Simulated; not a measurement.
# MgZrN2: consecutive steps of a trajectory

All numbers below come from DFT PBE, scalar-relativistic, plane waves, PAW. Cutoff 420 eV, shifted (0.5, 0.5, 0.5 steps) 2×2×2 k-points, Fermi–Dirac smearing of 0.1 eV. The mesh is coarse. No spin polarisation.

16 atoms, starting at 1.04 times the perfect crystal's volume (space group I4_1/amd, the cell as given, not relaxed at this level); Langevin thermostat and barostat at 1200 K (friction 0.02 fs⁻¹), target pressure 2 GPa; 30 steps of 8 fs. The run is short and not equilibrated. The steps keep the starting cell's plane waves. The time step is too long for these atoms, so the motion is inaccurate.

Positions in Å, velocities in 0.01 Å/fs, forces in eV/Å; dE is the potential energy from the first frame shown.

```xyz
16
Lattice="2.2606 2.2606 -4.6603 2.2606 2.2606 4.6603 4.5213 -4.5213 0.0000" Properties=species:S:1:pos:R:3:v100:R:3:forces:R:3 pbc="T T T" time_fs=80.00 dE_eV=0.0000 T_K=1001
Mg    2.4848    2.2493    0.0318    0.9633    0.0964    0.3662   -1.3472   -0.0599    0.3143
Mg    2.5774   -2.2330   -0.1888   -0.7062   -0.4850    0.1648   -1.8991   -0.2946    0.5488
Mg    2.3233   -0.0878    2.3019   -0.4884   -0.2818    0.8172    0.9010    0.8318   -0.0356
Mg    4.3595   -2.2684   -2.1047    0.6148   -0.2860   -0.1398    1.8465   -0.6306   -1.3034
Zr    4.6090   -2.3707    2.2733    0.1527   -0.4047   -0.2108    0.7502    1.3694    0.1369
Zr    2.3951    0.0187   -2.2292    0.0364   -0.1360   -0.0713   -1.9389   -0.2948   -0.7991
Zr   -0.0660   -0.0674    0.0997    0.2128    0.1948   -0.1191    1.1994    0.0808   -1.9654
Zr    4.6217    0.0989   -0.0355    0.4649    0.1004    0.3767    0.9356   -0.6356    2.6401
N     4.7611   -2.2512   -0.0664   -0.5579    0.0738   -0.2914   -1.5330   -1.1162    1.7158
N     4.8574    2.2582    0.0696    0.8444   -0.9665    0.7198   -1.1677    0.4129    0.6899
N     2.1016    2.3077   -2.4431    0.3748   -1.1349    0.2502    1.5366   -1.3747   -0.3089
N     4.4728   -0.1691    2.2571   -0.0533   -0.3162   -0.9296    1.5048    1.4491    0.0444
N     6.8803   -0.0598   -0.2028    0.6979    1.3958    0.3799    1.1014    0.1057    0.5060
N     2.4142    0.0210   -0.1593   -1.7737    0.9929   -0.2734   -0.2325   -0.2559    0.7460
N     2.4244    2.1447    2.2664    0.9604    0.4028   -1.0202   -0.9534    0.2452    1.0053
N     4.6223   -0.0297   -1.9820   -1.2543   -1.5168   -0.5236   -0.7036    0.1675   -3.9351
16
Lattice="2.2602 2.2602 -4.6593 2.2602 2.2602 4.6593 4.5203 -4.5203 0.0000" Properties=species:S:1:pos:R:3:v100:R:3:forces:R:3 pbc="T T T" time_fs=88.00 dE_eV=-0.2355 T_K=1220
Mg    2.5321    2.2570    0.0761    0.1819    0.0635    0.6919   -1.6654   -0.3470    0.0079
Mg    2.4993   -2.2925   -0.1516   -1.0934   -0.9202    0.7191   -1.0218    0.2935    0.2755
Mg    2.2816   -0.1036    2.3621   -0.5081   -0.1493    0.6103    1.1093    0.5988   -0.6033
Mg    4.4472   -2.3108   -2.1152    1.4614   -0.7609   -0.0681    0.9677   -0.4585   -0.8872
Zr    4.6224   -2.4015    2.2369    0.1923   -0.3592   -0.6867    0.4346    1.8123    0.1197
Zr    2.3855    0.0017   -2.2331   -0.2410   -0.3041   -0.0102   -1.4374   -0.6425   -0.1412
Zr   -0.0523   -0.0556    0.1037    0.1758    0.1035    0.2251    2.2910    0.1656   -1.8760
Zr    4.6574    0.1150   -0.0100    0.4152    0.2569    0.1889    0.0716   -1.6903    0.9680
N     4.6944   -2.2766   -0.0467   -0.9409   -0.6593    0.8271   -1.0108   -0.8904    1.8661
N     4.8853    2.1881    0.1278   -0.2610   -0.6196    0.4289   -1.6761    0.9777   -0.4225
N     2.1452    2.1779   -2.4234    0.7415   -1.5245    0.2104    1.5841    0.7143   -0.3788
N     4.4800   -0.1860    2.1939    0.1115   -0.3113   -0.6005    0.9756    0.7079    0.1789
N     6.9500    0.0595   -0.1809    0.6435    1.2403   -0.0217   -0.4903   -1.1522   -0.1760
N     2.2673    0.1003   -0.1717   -1.5439    0.8225    0.0328    1.0113   -0.8615    0.9928
N     2.4691    2.1729    2.2127   -0.1212    0.1838   -0.2281   -2.0159   -0.2308    1.3026
N     4.5320   -0.1670   -2.0857   -0.5458   -1.6861   -1.3334    0.8724    1.0032   -1.2264
16
Lattice="2.2598 2.2598 -4.6585 2.2598 2.2598 4.6585 4.5196 -4.5196 0.0000" Properties=species:S:1:pos:R:3:v100:R:3:forces:R:3 pbc="T T T" time_fs=96.00 dE_eV=-0.0965 T_K=851
Mg    2.5151    2.2742    0.1352   -0.5608    0.3334    0.7117   -1.4346   -0.6133   -0.4643
Mg    2.4030   -2.3350   -0.1277   -1.1470   -0.0589   -0.1238   -0.0383    0.8857    0.2545
Mg    2.2610   -0.1284    2.3888    0.0075   -0.4852    0.0126    1.1400    0.5149   -0.9340
Mg    4.5587   -2.3617   -2.1563    1.1957   -0.4940   -0.8351    0.0187   -0.2919   -0.0418
Zr    4.6381   -2.4187    2.1915    0.2018   -0.0591   -0.4206    0.0483    2.3072    0.5506
Zr    2.3751   -0.0179   -2.2277    0.0159   -0.2124    0.1653   -0.8595   -1.2813    0.5274
Zr   -0.0321   -0.0522    0.1166    0.3215   -0.0239    0.0837    2.1646    0.0053   -2.1669
Zr    4.6909    0.1367    0.0032    0.4301    0.2436    0.1208   -0.1847   -2.6704    0.4455
N     4.5826   -2.3142    0.0340   -1.5850   -0.1659    0.9020   -0.1065   -0.4404    0.8253
N     4.8343    2.1645    0.1621   -1.0226    0.0900    0.2696   -1.7816    1.1652   -0.9989
N     2.2245    2.0770   -2.4011    1.1212   -0.6462    0.3082    1.1195    1.9519   -0.4823
N     4.5115   -0.1921    2.1858    0.5485    0.1220    0.3042    0.4427    0.5720   -0.1953
N     6.9683    0.1450   -0.2167   -0.3436    0.5545   -0.7804   -1.1633   -2.3960    0.1637
N     2.1804    0.1475   -0.1413   -0.5183    0.2739    0.6200    1.3785   -1.1688    0.6139
N     2.4518    2.1668    2.2141   -0.2539   -0.3392    0.2887   -1.8376   -0.2725    1.3647
N     4.5164   -0.2800   -2.2127    0.2367   -0.9386   -1.3629    1.0937    1.7324    0.5377
16
Lattice="2.2599 2.2599 -4.6588 2.2599 2.2599 4.6588 4.5198 -4.5198 0.0000" Properties=species:S:1:pos:R:3:v100:R:3:forces:R:3 pbc="T T T" time_fs=104.00 dE_eV=-0.3679 T_K=802
Mg    2.4538    2.2718    0.1770   -0.8765   -0.3958    0.2564   -0.8126   -0.5999   -0.9425
Mg    2.3241   -2.3263   -0.1196   -0.7199    0.2562    0.3507    0.6540    0.7327    0.4060
Mg    2.2811   -0.1561    2.3579    0.4429   -0.1918   -0.7820    0.8348    0.6060   -0.8952
Mg    4.6197   -2.4075   -2.2243    0.2538   -0.5836   -0.7736   -0.4053    0.1119    0.5067
Zr    4.6441   -2.4126    2.1644   -0.0710    0.1959   -0.2308   -0.3102    1.8936    1.2478
Zr    2.3696   -0.0364   -2.2151   -0.1348   -0.2365    0.1534   -0.2965   -0.9789    0.5502
Zr    0.0001   -0.0624    0.1081    0.4485   -0.2289   -0.2873    1.3201    0.0604   -2.0007
Zr    4.7409    0.1489    0.0139    0.8012    0.0557    0.1345   -0.5042   -2.8209    0.1711
N     4.4799   -2.3141    0.1193   -0.7831    0.1894    0.8070    0.6442   -0.3749   -0.7141
N     4.7455    2.1877    0.1466   -1.0824    0.4095   -0.6151   -1.3326    0.8838   -0.8471
N     2.3178    2.0959   -2.3803    0.9920    0.8704    0.1598    0.3404    1.0641   -0.6802
N     4.5650   -0.1573    2.1694    0.6578    0.7594   -0.6973   -0.0072    0.6137   -0.1208
N     6.9419    0.1396   -0.2684   -0.2810   -0.6207   -0.3108   -1.0059   -2.1484    0.8902
N     2.1731    0.1537   -0.0839    0.2307   -0.1465    0.6091    1.0071   -1.2736   -0.1391
N     2.4026    2.1439    2.2403   -0.6973   -0.1348    0.3602   -0.8178    0.0982    1.3480
N     4.5227   -0.3398   -2.3097   -0.1973   -0.4456   -0.8721    0.6918    2.1322    1.2197
16
Lattice="2.2603 2.2603 -4.6595 2.2603 2.2603 4.6595 4.5206 -4.5206 0.0000" Properties=species:S:1:pos:R:3:v100:R:3:forces:R:3 pbc="T T T" time_fs=112.00 dE_eV=-0.7650 T_K=1032
Mg    2.3846    2.2385    0.1818   -0.7571   -0.4074   -0.1765   -0.1440   -0.3618   -1.1855
Mg    2.2846   -2.2994   -0.1094   -0.2411    0.3550   -0.0647    0.8777    0.2872    0.6048
Mg    2.3257   -0.1298    2.2909    0.5726    0.8203   -0.8315    0.2635    0.4195   -0.4591
Mg    4.6341   -2.4621   -2.2773    0.1103   -0.6486   -0.5267   -0.2652    0.8897    0.6156
Zr    4.6367   -2.3934    2.1540   -0.1505    0.2531   -0.0189   -0.6832    0.9150    1.7101
Zr    2.3609   -0.0644   -2.2012   -0.0553   -0.4184    0.1919    0.5485    0.0824    0.2803
Zr    0.0298   -0.0800    0.0777    0.2601   -0.2097   -0.4427    0.5353    0.1224   -1.2460
Zr    4.8024    0.1353    0.0232    0.6854   -0.3599    0.0545   -1.2316   -1.9891   -0.8569
N     4.4509   -2.3328    0.1514    0.0754   -0.5898   -0.2647    0.7720   -0.1652   -1.6559
N     4.6463    2.2412    0.0382   -1.1516    0.6410   -1.7980   -0.3705   -0.1234    0.2298
N     2.4219    2.2118   -2.3567    1.2844    1.4152    0.3592   -0.8091   -1.1267   -0.9699
N     4.5928   -0.0912    2.0971   -0.0249    0.8616   -0.8435   -0.1674    0.5003    0.8788
N     6.9159    0.0502   -0.2796   -0.3451   -1.2408    0.1470   -0.8096   -0.7951    1.3119
N     2.2007    0.1097   -0.0164    0.3623   -0.9249    0.7788    0.6873   -1.1673   -1.2266
N     2.3236    2.1355    2.2929   -0.8894    0.0607    0.8060    0.6256    0.6176    0.8451
N     4.5306   -0.3355   -2.3357    0.2345    0.4888    0.2047    0.1707    1.8944    1.1235
16
Lattice="2.2604 2.2604 -4.6598 2.2604 2.2604 4.6598 4.5209 -4.5209 0.0000" Properties=species:S:1:pos:R:3:v100:R:3:forces:R:3 pbc="T T T" time_fs=120.00 dE_eV=-0.7046 T_K=969
Mg    2.3303    2.1985    0.1471   -0.5171   -0.5730   -0.6940    0.3966   -0.2054   -1.2048
Mg    2.2820   -2.2599   -0.1111    0.1462    0.5791    0.0519    0.7097   -0.0717    0.7818
Mg    2.3577   -0.0520    2.2104    0.1611    1.0152   -1.0680   -0.1261   -0.2632    0.2833
Mg    4.6321   -2.5093   -2.3316   -0.1297   -0.4164   -0.8172   -0.0198    1.5867    0.6756
Zr    4.6299   -2.3758    2.1612   -0.0521    0.1550    0.1754   -1.3098    0.0519    1.2228
Zr    2.3513   -0.0954   -2.1831   -0.1479   -0.3255    0.2489    1.5127    0.8113   -0.0388
Zr    0.0559   -0.0931    0.0388    0.3633   -0.1233   -0.4957   -0.1457   -0.0552   -0.4374
Zr    4.8492    0.0948    0.0239    0.4397   -0.6078   -0.0893   -2.0947   -0.8900   -2.0787
N     4.4529   -2.3702    0.0972    0.0012   -0.2531   -0.8405    0.9001    0.1512   -0.7471
N     4.5927    2.2915   -0.0987    0.0000    0.2974   -1.3242    0.3408   -1.2694    1.3173
N     2.4834    2.2737   -2.3483    0.0446   -0.0966   -0.1967   -1.5573   -1.9416   -1.1628
N     4.5815   -0.0413    2.0553   -0.2053    0.3189    0.0040    0.0567    0.2555    1.6405
N     6.8862   -0.0917   -0.2442   -0.2511   -1.9939    0.7080   -0.2432    0.3435    1.1957
N     2.2472    0.0128    0.0253    0.7105   -1.3123    0.0688    0.3754   -0.4881   -1.9365
N     2.2711    2.1435    2.3767   -0.2216    0.1997    0.9994    1.3738    0.8571   -0.1865
N     4.5561   -0.2680   -2.3047    0.3000    0.9883    0.4519   -0.1691    1.1271    0.6757
16
Lattice="2.2606 2.2606 -4.6601 2.2606 2.2606 4.6601 4.5212 -4.5212 0.0000" Properties=species:S:1:pos:R:3:v100:R:3:forces:R:3 pbc="T T T" time_fs=128.00 dE_eV=-0.8284 T_K=699
Mg    2.3102    2.1559    0.0941    0.0676   -0.4706   -0.6195    0.7580   -0.0506   -1.1427
Mg    2.2921   -2.2182   -0.1177    0.0690    0.3967   -0.2155    0.4955   -0.5190    0.7881
Mg    2.3558    0.0122    2.1301   -0.2086    0.4848   -0.8249   -0.1101   -0.9347    1.0321
Mg    4.6273   -2.5082   -2.3609    0.0388    0.4491    0.0621    0.2103    1.5887    0.4981
Zr    4.6302   -2.3672    2.1720    0.0419    0.0396    0.0714   -1.5420   -0.5250    0.7745
Zr    2.3486   -0.1233   -2.1751    0.0924   -0.3519   -0.0725    1.8815    1.3207   -0.7043
Zr    0.0916   -0.0973   -0.0006    0.4985   -0.0108   -0.4590   -0.9246   -0.7398    0.2754
Zr    4.8782    0.0591    0.0011    0.2506   -0.2533   -0.4712   -2.7084   -0.1736   -1.8574
N     4.4673   -2.3853    0.0365    0.3663   -0.1400   -0.3622    0.9475    0.0831    0.3902
N     4.5770    2.2733   -0.1833   -0.3005   -0.7498   -0.6782    0.7028   -1.2499    1.7287
N     2.4557    2.1994   -2.3732   -0.6583   -1.4192   -0.4264   -1.2536   -0.6854   -1.1793
N     4.5748   -0.0037    2.0918    0.0970    0.4348    0.7376    0.2952   -0.4203    1.0339
N     6.8642   -0.2295   -0.1569   -0.0944   -1.2536    1.2280    0.5422    1.0612    0.3000
N     2.3038   -0.0727   -0.0016    0.5482   -0.6230   -0.6492   -0.1786    0.2396   -1.5945
N     2.2907    2.1625    2.4247    0.5174    0.2018    0.0433    0.6795    0.5949   -0.7496
N     4.5781   -0.1832   -2.2846    0.3475    0.9326   -0.0193    0.2050    0.4100    0.4066
```

Q: What is the next frame? The thermostat's random kicks make it one of many possible.

A:
```xyz
16
Lattice="2.2611 2.2611 -4.6611 2.2611 2.2611 4.6611 4.5221 -4.5221 0.0000" Properties=species:S:1:pos:R:3:v100:R:3:forces:R:3 pbc="T T T" time_fs=136.00 dE_eV=-0.9400 T_K=804
Mg    2.3282    2.1214    0.0469    0.3857   -0.3574   -0.5221    0.8558    0.2269   -0.8854
Mg    2.3041   -2.1891   -0.1233    0.2024    0.2634    0.0443    0.4031   -1.0127    0.5978
Mg    2.3249    0.0415    2.0833   -0.5159    0.2033   -0.2894    0.2753   -1.2075    1.4451
Mg    4.6457   -2.4405   -2.3344    0.3906    1.1319    0.5386    0.1613    0.8003    0.0328
Zr    4.6334   -2.3654    2.1750    0.0311    0.0258   -0.0130   -1.1389   -0.2915    0.6381
Zr    2.3593   -0.1402   -2.1830    0.1398   -0.0603   -0.1555    1.3667    1.5188   -1.6930
Zr    0.1324   -0.0890   -0.0275    0.4774    0.1915   -0.2068   -1.9107   -1.3638    0.3947
Zr    4.8812    0.0355   -0.0451   -0.1661   -0.3187   -0.6350   -1.9241    0.2574   -0.7207
N     4.5256   -2.3897    0.0012    0.9657    0.0307   -0.3616    0.5813    0.0399    0.9748
N     4.5686    2.2075   -0.2142    0.1427   -0.7487   -0.0824    0.9723   -0.6735    1.7697
N     2.3732    2.0952   -2.4150   -1.1247   -0.7681   -0.5761   -0.1954    0.8652   -1.0655
N     4.5953    0.0452    2.2073    0.3980    0.4866    1.7387    0.3148   -1.5168   -0.4215
N     6.8849   -0.3088   -0.0556    0.4936   -0.5813    1.0349    0.2441    1.5931   -0.6745
N     2.3302   -0.0948   -0.0860    0.0839    0.1127   -1.0563   -0.2306    0.3948   -0.1323
N     2.3327    2.1637    2.4196    0.2867   -0.2350   -0.1309   -0.1688    0.4135   -0.5586
N     4.6396   -0.1095   -2.2810    1.2169    0.7849    0.0895    0.3940   -0.0442    0.2984
```

Cost: 1 run of about 2 core-minutes (earlier runs that led there not counted), on Intel Xeon 6975P-C (Granite Rapids) (shared hosts).